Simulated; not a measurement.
# P (Pmna), kick along a soft mode, then relaxed

Method: DFT PBE, scalar-relativistic, plane waves, PAW. Settings: plane waves to 420 eV, k-mesh 8×6×1 (Γ-centred), Gaussian smearing 0.05 eV. No spin polarisation. Energies are free energies at this smearing, counted from the undisturbed cell; pressure is positive in compression.

The starting cell (relaxed at this level; this form isn't the usual structure):

```
P
1.0
    -3.30312    0.00000    0.00000
     0.00000    0.00000   -4.63497
     0.00000  -69.72593    0.00000
P
8
Direct
  0.00000 0.41085 0.01510
  0.00000 0.41085 0.51510
  0.00000 0.58915 0.48490
  0.00000 0.58915 0.98490
  0.50000 0.91085 0.48490
  0.50000 0.91085 0.98490
  0.50000 0.08915 0.01510
  0.50000 0.08915 0.51510
```

The cell holds layers and no dispersion correction was added, so their binding is poorly described.

The atoms are moved along a zone-centre mode of 0 cm⁻¹ (Å):

```tsv
atom	ux	uy	uz
P1	0.000	0.000	0.150
P2	0.000	0.000	-0.150
P3	0.000	0.000	-0.150
P4	0.000	0.000	0.150
P5	0.000	0.000	-0.150
P6	0.000	0.000	0.150
P7	0.000	0.000	0.150
P8	0.000	0.000	-0.150
```

Cell and atoms are then relaxed.

Does the relaxation return to the undisturbed structure?

No. It ends 0.0 meV/atom above it, nearly level but in another symmetry or volume. The final space group reads Pnnm (tolerance 0.01 Å) and the volume changes by 0.00 %.

Final structure:

```yaml
crystal:
  lattice:
    - [-3.30312, 0.00000, 0.00000]
    - [0.00000, 0.00000, -4.63497]
    - [0.00000, -69.72593, 0.00000]
  atoms:
    - { symbol: P, position: [0.00000, 0.37849, 0.01510] }
    - { symbol: P, position: [0.00000, 0.44322, 0.51510] }
    - { symbol: P, position: [0.00000, 0.62151, 0.48490] }
    - { symbol: P, position: [0.00000, 0.55678, 0.98490] }
    - { symbol: P, position: [0.50000, 0.94322, 0.48490] }
    - { symbol: P, position: [0.50000, 0.87849, 0.98490] }
    - { symbol: P, position: [0.50000, 0.05678, 0.01510] }
    - { symbol: P, position: [0.50000, 0.12151, 0.51510] }
```

The relaxation, step by step (energy from the first step; small jumps at an unchanged geometry come where the plane waves are selected anew for the new cell):

| step | ΔE (meV/atom) | largest force component (eV/Å) | pressure (GPa) |
| --- | --- | --- | --- |
| 1 | 0.0 | 0.002 | 0.00 |
| 2 | 0.0 | 0.002 | 0.00 |

Frames along the relaxation (Å, eV/Å):

```xyz
8
Lattice="-3.303 0.000 0.000 0.000 0.000 -4.635 0.000 -69.726 0.000" Properties=species:S:1:pos:R:3:forces:R:3 pbc="T T T" step=1
P     0.000   -1.053   -1.754    0.000   -0.001    0.002
P     0.000  -35.915   -2.054    0.000   -0.001    0.002
P     0.000  -33.810   -2.881    0.000    0.001   -0.002
P     0.000  -68.673   -2.581    0.000    0.001   -0.002
P    -1.652  -33.810   -4.372    0.000    0.001    0.002
P    -1.652  -68.673   -4.072    0.000    0.001    0.002
P    -1.652   -1.053   -0.263    0.000   -0.001   -0.002
P    -1.652  -35.916   -0.563    0.000   -0.001   -0.002
8
Lattice="-3.303 0.000 0.000 0.000 0.000 -4.635 0.000 -69.726 0.000" Properties=species:S:1:pos:R:3:forces:R:3 pbc="T T T" step=2
P     0.000   -1.053   -1.754    0.000   -0.001    0.002
P     0.000  -35.915   -2.054    0.000   -0.001    0.002
P     0.000  -33.810   -2.881    0.000    0.001   -0.002
P     0.000  -68.673   -2.581    0.000    0.001   -0.002
P    -1.652  -33.810   -4.372    0.000    0.001    0.002
P    -1.652  -68.673   -4.072    0.000    0.001    0.002
P    -1.652   -1.053   -0.263    0.000   -0.001   -0.002
P    -1.652  -35.916   -0.563    0.000   -0.001   -0.002
```

Cost: 1 run of about 1.6 core-minutes, on Arm Neoverse V1 (shared hosts).